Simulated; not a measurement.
Crystal: Ta2O5.

```xyz
7
Lattice="3.6770 0.0000 0.0000 0.0000 3.8970 0.0000 0.0000 0.0000 6.2170" Properties=species:S:1:pos:R:3 pbc="T T T"
Ta    0.0000    0.0000    0.0000
Ta    1.8385    0.0000    3.1085
O     0.0000    1.9485    0.0000
O     1.8385    0.0000    0.0000
O     1.8385    1.9485    3.1085
O     0.0000    0.0000    4.2338
O     0.0000    0.0000    1.9832
```

- Program: an electronic-structure code
- Task: relaxation of cell and atoms
- Functional: PBE
- Dispersion: D4
- Potentials or basis: built-in PAW
- Cutoff: 420 eV (not typed: the program's choice for these potentials)
- k mesh: 7 × 7 × 5
- Occupations: fermi-dirac, width 0.05 eV
- Spin: no spin polarisation

At the start: volume 12.73 Å³/atom.

Problem. Where does the relaxation end?

Solution. It ends after 10 steps and the volume is 13.22 Å³/atom (+3.9 %); space group Pmmm (No. 47, to 0.05 Å).

The path:
```
step  energy change (eV)  largest force (eV/Å)  volume (Å³)
   1              0.0000                0.8301        89.09
   2             -0.1522                0.5379        92.43
   3             -0.1632                0.0058        92.29
   4             -0.1643                0.0029        92.29
   5             -0.1642                0.0007        92.32
   6             -0.1847                0.0009        92.32
   7             -0.1843                0.0026        92.54
   8             -0.1853                0.0025        92.54
   9             -0.1852                0.0001        92.56
  10             -0.1853                0.0001        92.56
```

Final structure:
```cif
data_structure
_symmetry_space_group_name_H-M 'P 1'
_symmetry_Int_Tables_number 1
_cell_length_a 3.6839
_cell_length_b 3.8735
_cell_length_c 6.4863
_cell_angle_alpha 90.000
_cell_angle_beta 90.000
_cell_angle_gamma 90.000
_cell_volume 92.56
loop_
_atom_site_label
_atom_site_type_symbol
_atom_site_fract_x
_atom_site_fract_y
_atom_site_fract_z
_atom_site_occupancy
Ta1 Ta 0.00000 0.00000 0.00000 1
Ta2 Ta 0.50000 0.00000 0.50000 1
O1 O 0.00000 0.50000 0.00000 1
O2 O 0.50000 0.00000 0.00000 1
O3 O 0.50000 0.50000 0.50000 1
O4 O 0.00000 0.00000 0.67959 1
O5 O 0.00000 0.00000 0.32041 1
```

Caveat: the plane-wave basis is chosen anew once the cell has moved, so the energies of steps on either side of that aren't comparable; the pressure holds a Pulay correction of +0.6 GPa for the finite cutoff.

Timing: the PBE+D4 cell relaxation behind this (7 atoms in its input) took 22 s of wall time on 4 threads of Arm Neoverse V2, with a peak memory of 0.47 GiB. Command: `dft run input.yaml --threads 4 --pin off --max-ram 11264MiB --backend cpu --events-out ev --progress --plain --runs-dir out`. The host was shared with other jobs. The program was a development build.
